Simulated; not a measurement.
NbIr, DFT, r2SCAN, all-electron LAPW, scalar-relativistic, run on 1 thread of Arm Neoverse V2 on a shared host.

The geometry is COD entry 2310164, unchecked; take it as a test cell. The listed cell was then made from it by scaling, straining or moving an atom.

Command: `dft run input.yaml --threads 1 --pin off --max-ram 2048MiB --backend cpu --events-out ev --progress --plain --runs-dir out`

```yaml
crystal:
  lattice:
    - [2.8095087951, 0.0, 0.0]
    - [0.0, 2.8095087951, 0.0]
    - [0.0, 0.0, 3.8107908973]
  atoms:
    - { symbol: Nb, position: [0.5, 0.5, 0.5] }
    - { symbol: Ir, position: [0.0, 0.0, 0.0] }
kpoints:
  mp_grid: { grid: [14, 14, 11] }
scf:
  occupations: { method: fermi_dirac, width: 0.08 }
hamiltonian:
  xc: r2scan
  pseudopotentials: { kind: all_electron, lapw: { basis_error: 0.00025 } }
output:
  forces: true
  stress: true
  eigenvalues: true
```

Task: How large is the problem that the program sets up?

Result: 216 irreducible k-points, 359 plane waves at Γ, 44 bands.

Task: About how long does it take, and how much memory does it use?

Result: 98 s of wall time for 11 SCF iterations, with a peak of 1.2 GiB. Times on shared machines scatter by tens of per cent.
